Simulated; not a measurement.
Debugging a calculation of Co3W

Someone meant to compute Co3W with PBEsol, plane waves and PAW and wrote this input.

```yaml
crystal:
  lattice:
    - [3.5668730067, 0.0, 0.0]
    - [0.0, 3.5668730067, 0.0]
    - [0.0, 0.0, 3.5668730067]
  atoms:
    - { symbol: Co, position: [0.4714908497, 0.4841084217, 0.0164202461], spin: -0.27 }
    - { symbol: Co, position: [0.5449453221, -0.0064739625, 0.5807834136], spin: -0.27 }
    - { symbol: Co, position: [0.0494287283, 0.5424937136, 0.5052081759], spin: -0.27 }
    - { symbol: W, position: [0.0041432324, -0.0127864494, -0.0146232773] }
basis:
  ecutwfc: 420
kpoints:
  mp_grid: { grid: [6, 6, 6] }
hamiltonian:
  xc: pbesol
scf:
  occupations: { method: gaussian, width: 0.1 }
output:
  forces: true
  stress: true
  eigenvalues: true
  populations: true
magnetization:
  spin_polarized: true
relax:
  adjacent_minimum: "off"
  f_tol: 0.005
  max_steps: 1
  cell: { stress_tol: 0.05 }
```

Command:

```bash
dft run input.yaml --threads 1 --pin off --max-ram 2560MiB --backend cpu --events-out ev --progress --plain --runs-dir out
```

From the log (HF is the Harris–Foulkes energy, dr2 the density residual in eV):

```text
k-points: 112 of 216 (time reversal used)
PAW frozen core: Co, regenerated for the run's functional, and the local potential with it (the file was generated under x = pbe(κ = 0.804, μ = 0.2195), c = pbe(β = 0.0667))
PAW frozen core: W, regenerated for the run's functional, and the local potential with it (the file was generated under x = pbe(κ = 0.804, μ = 0.2195), c = pbe(β = 0.0667))
Initial density: superposition of atomic densities
Starting moments: Σ|m| = 0.81 μB on 3 of 4 sites
SCF iter   1: HF=-25533.768527 eV  Δρ=7.63e-2 (↑7.63e-2 ↓7.43e-2) dr2=6.03e0  dr2_m=7.00e-3  M=-0.625 μB ∫|m|=0.792 μB
spin=Collinear: Kerker preconditioning applied to the charge; magnetization (m = ρ↑ − ρ↓) channel mixes plain (no charge-response kernel on spin).
SCF iter   2: HF=-25531.336427 eV  Δρ=2.55e-2 (↑2.55e-2 ↓2.40e-2) dr2=1.20e0  dr2_m=8.58e-3  M=-0.658 μB ∫|m|=0.844 μB
SCF iter   3: HF=-25532.655360 eV  Δρ=2.29e-2 (↑2.13e-2 ↓2.29e-2) dr2=1.15e0  dr2_m=6.60e-3  M=-0.661 μB ∫|m|=0.866 μB
SCF iter   4: HF=-25535.004697 eV  Δρ=2.21e-2 (↑1.85e-2 ↓2.21e-2) dr2=8.21e-1  dr2_m=2.36e-3  M=-0.675 μB ∫|m|=0.935 μB
   ...
SCF iter  19: HF=-25534.988926 eV  Δρ=1.05e-6 (↑1.05e-6 ↓9.96e-7) dr2=1.22e-9  dr2_m=9.75e-13  M=-0.733 μB ∫|m|=1.076 μB  recentre
SCF iter  20: HF=-25534.988926 eV  Δρ=1.73e-7 (↑1.58e-7 ↓1.73e-7) dr2=3.43e-11  dr2_m=6.42e-13  M=-0.733 μB ∫|m|=1.076 μB
SCF iter  21: F=-25534.988926 eV  HF=-25534.988926 eV  Δρ=1.15e-7 (↑1.15e-7 ↓1.07e-7) dr2=1.77e-11  dr2_m=4.22e-14  M=-0.733 μB ∫|m|=1.076 μB
SCF 1 converged in 21 iterations: F = -25534.988926 eV  dr2 = 1.77e-11
relax step   1: F+E_penalty+E_count = -25534.98892598 eV  Δ(F+E_penalty+E_count) = +0.000e0 eV  max|allowed force component| = 3.317e0 eV/Å  Δτ_max = 0.0000 Å  P = +9.882 GPa  Ω = 45.380 Å³  (21 SCF iters, accepted)
Step failed. What follows is not a result of the run: it is the report of the last solve that finished, which converged after 21 SCF iterations.
Magnetization: -0.7329 μB (32.1336 up, 32.8664 down)
Absolute magnetization: 1.0768 μB (∫|ρ↑−ρ↓|, with the PAW one-centre terms)
Per-site moments (μB) at R_I (Å): [(-0.3637, 0.9540), (-0.2199, 0.9005), (-0.3134, 0.9540), (0.0638, 0.9005)]
Free energy (F): -25534.988926 eV
E sigma→0 (E₀):  -25534.981308 eV
Entropy (-TS):   -0.015235 eV (-3.809 meV/atom)
Fermi energy:    21.323921 eV
--- Forces (eV/Å), atoms counted from 1 ---
  atom   1  Co     1.93503242     0.42681031     0.79260304
  atom   2  Co    -1.43773982     0.63482243    -3.31697125
  atom   3  Co    -1.39353959    -1.96951228     0.00323290
  atom   4  W      0.89624712     0.90787963     2.52113365
--- Stress (GPa, compression-positive) ---
       12.501066      -0.481118       4.010973
       -0.481118       5.156893       3.215426
        4.010973       3.215426      11.988807
  P = ⅓ Tr σ = 9.8823 GPa (98.823 kbar)
```

**Question.** What is wrong, and how is it cured?

**Answer.** The fault is a relaxation cut at too few steps. Forces or stress still stood over their tolerances at the last step allowed. The cure is more steps.

The change to the input:

```diff
 relax:
-  max_steps: 1
+  max_steps: 100
```

With the mended input the run converges and gives no gap, a pressure of -0.02 GPa.

Time of the mended run: 3 min on 1 thread of Intel(R) Xeon(R) 6975P-C (Granite Rapids), with other jobs on the host, peak memory 0.62 GiB.